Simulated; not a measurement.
**SrAlGeH (P3m1): several responses side by side**

The conventional cell has a = 4.231 Å, b = 4.231 Å, c = 4.835 Å, α = 90.00°, β = 90.00°, γ = 120.00°. Sr (atom 1) is surrounded by 3 H at 2.48 Å. Al (atom 2) has 1 H at 1.76 Å as nearest neighbours. Around Ge (atom 3) lie 3 Al at 2.49 Å. H (atom 4) is surrounded by 1 Al at 1.76 Å.

The structure is one entry of a database and needn't be the stable phase. The program runs use the cell relaxed by PAW under their functional.

(1) What are its gap and electron mass? (PBEsol, all-electron LAPW, scalar-relativistic; a = 4.231, c = 4.835 Å; k mesh 6×6×4, fixed occupations, basis error target 1 meV/atom)

(2) How stiff is it? (PBEsol, all-electron LAPW, scalar-relativistic; a = 4.230, c = 4.838 Å; k mesh 6×6×4, strains of ±0.008, fixed occupations, basis error target 1 meV/atom)

(3) How does it vibrate? (PBEsol, all-electron LAPW, scalar-relativistic; a = 4.230, c = 4.838 Å; k mesh 6×6×4, fixed occupations, basis error target 1 meV/atom; q mesh 1×1×1)

(4) How does it screen a field? (PBEsol, PAW on the program's default frozen-core files (fitted under PBE), scalar-relativistic; a = 4.230, c = 4.838 Å; k mesh 6×6×4, fixed occupations, cutoff 420 eV)

(5) How much do local fields and the kernel change ε∞?

Answers

(1) Kohn-Sham band edges (the gap between refined extrema, the direct gap on the fine mesh): gap = 0.51 eV, least direct gap = 1.36 eV, electron conductivity mass = 0.222 mₑ, ε∞ without local fields (PAW) = 15.13.

(2) Elastic moduli (Hill averages, relaxed ions; θ_D from sound speeds over directions): B = 52.2 GPa, G = 42.1 GPa, C11 = 144 GPa, C33 = 60.5 GPa, C44 = 42.9 GPa, ν = 0.182, θ_D = 384 K.

(3) Harmonic phonons by finite displacements (no LO-TO term; negative means unstable): highest mode = 1205 cm⁻¹, lowest optical at Γ = 121 cm⁻¹.

(4) Dielectric response and Born charges by linear response (direction means): ε∞ = 14.11, largest |Z*| = 2.56 e, ε₀ = 19.9.

(5) From 15.13 (independent particles) to 14.11 (linear response), -7 %. The two sums use different k meshes, so a part of a few per cent can be the mesh's.

Keep in mind: no spin-orbit coupling on heavy atoms (band edges); semilocal gaps are low, and light masses and ε∞ follow the gap (band edges); constants at zero field, no piezoelectric stiffening (moduli); zone-boundary modes aren't tested (phonons, field response); frozen-core PAW files fitted under PBE, their cores solved anew for the functional of the run (field response); field response not resolved by the mesh (field response); semilocal gaps are low, so ε∞ comes out large.

Run times: 6 of the runs behind this took 28 s to 10 min of wall time each (median 3.1 min), on 1 to 2 threads of Arm Neoverse V2 or Intel Xeon Platinum 8488C (Sapphire Rapids). Of these: PBEsol band structure (2 runs, 4 atoms), 1.9 to 2.9 min each on 2 threads; PBEsol phonon run (2 runs), 3.3 to 7.4 min each on one thread; PBEsol elastic-constant run (4 atoms), 10 min on 2 threads. Launch command of the longest: `dft run input.yaml --threads 2 --pin off --max-ram 5120MiB --backend cpu --events-out ev --progress --plain --runs-dir out`. Each time covers all that its run computed. The hosts were shared, and the program was a development build.
